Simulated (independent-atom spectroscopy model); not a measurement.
Microprobe k-ratios of GdCo₅

Material: GdCo₅, density 8.854 g/cm³ (from a cell in the Crystallography Open Database). Simulated microprobe data: single-scattering Monte Carlo (8000 tracks, Dirac elastic cross sections, Joy-Luo stopping), k-ratios against notional pure-element standards, absorption on the way out, no fluorescence or Coster-Kronig feeding. H to Be give no line.

Input settings:

```yaml
task: "epma"
elements: ["Gd", "Co"]
counts: [1, 5]
density: 8.854   # g/cm^3
beam_energy: 15.0   # keV
take_off_angle: 40   # deg
```

Beam 15 keV at normal incidence, take-off angle 40°.

```
 line  mass share (%)  k-ratio  k / mass fraction  escaping fraction  mean depth (nm)
Gd Lα            34.8    0.305               0.88               0.97              140
Co Kα            65.2    0.692               1.06               0.98              140
```

Run: 0.47 s of CPU time on 1 thread of Intel(R) Xeon(R) Processor @ 2.60GHz (shared host), peak memory 0.87 GiB. The time includes the standards where they had not yet been cached.
